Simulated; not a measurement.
Wires are cut from relaxed bulk ZrN (Fm-3m, 12.13 Å³/atom, gap on the mesh 0.00 eV); atoms and period are relaxed, and energies count from that bulk.

Theory: DFT PBE, scalar-relativistic, plane waves, PAW.

Cutoff 420 eV, Gaussian smearing of 0.05 eV, energies at zero smearing, symmetry of each start kept, no spin polarisation.

| start | atoms | k mesh | excess energy (eV per host atom) | line energy (eV/Å) | period (Å) | gap on the mesh (eV) |
| --- | --- | --- | --- | --- | --- | --- |
| [110] wire, 22 host atoms a period | 22 | 1×1×17 | 0.752 | 5.048 | 3.278 | 0 |
| [110] wire, 24 host atoms a period | 24 | 1×1×17 | 0.652 | 4.807 | 3.254 | 0 |

Spin polarisation was left out, and a magnetic state may lie lower.

Each run keeps its start's symmetry and one magnetic start, so lower states can exist.

Cost: 2 runs of about 2.2 core-hours in all, on Intel Xeon Processor @ 2.50GHz (Skylake/Cascade Lake) (shared hosts).